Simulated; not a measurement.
**TiCo2 under pressure**

Method: DFT PBE, scalar-relativistic, plane waves, PAW. Settings: 420 eV plane-wave cutoff, Γ-centred 10×10×10 mesh, Gaussian smearing of 0.20 eV. Collinear spin, site moments -0.2, -0.2, 0.6, 0.6, 0.6, 0.6 μB. Phonons by linear response, acoustic sum rule imposed.

Equilibrium structure at this level:
```cif
data_structure
_symmetry_space_group_name_H-M 'Fd-3m:1'
_symmetry_Int_Tables_number 227
_cell_length_a 6.6550
_cell_length_b 6.6550
_cell_length_c 6.6550
_cell_angle_alpha 90.000
_cell_angle_beta 90.000
_cell_angle_gamma 90.000
_cell_volume 294.75
loop_
_atom_site_label
_atom_site_type_symbol
_atom_site_symmetry_multiplicity
_atom_site_Wyckoff_symbol
_atom_site_fract_x
_atom_site_fract_y
_atom_site_fract_z
_atom_site_occupancy
Ti1 Ti 8 a 0.50000 0.00000 0.50000 1
Co1 Co 16 d 0.12500 0.62500 0.12500 1
```

In a metal, frequencies and elastic constants depend on the k mesh and the smearing, soft modes and shear constants most.

Optical modes at Γ (cm⁻¹) at zero pressure: 38, 151, 199, 228, 283, 371.

Question: Under hydrostatic pressure the same modes lie at 37i, 168, 205, 245, 311, 397 cm⁻¹. What is the pressure, and how much has the cell shrunk?

Answer: 6 GPa; the volume is 3.3 % smaller.

Of two timed runs behind this (PBE phonon), the shorter needed 3.7 min of wall time and the longer 15 min, on 2 threads of Intel Xeon at 2.7 GHz. Launch command: `dft run input.yaml --threads 2 --pin off --max-ram 7168MiB --backend cpu --events-out ev --progress --plain --runs-dir out`. The hosts were shared, and the program was a development build.
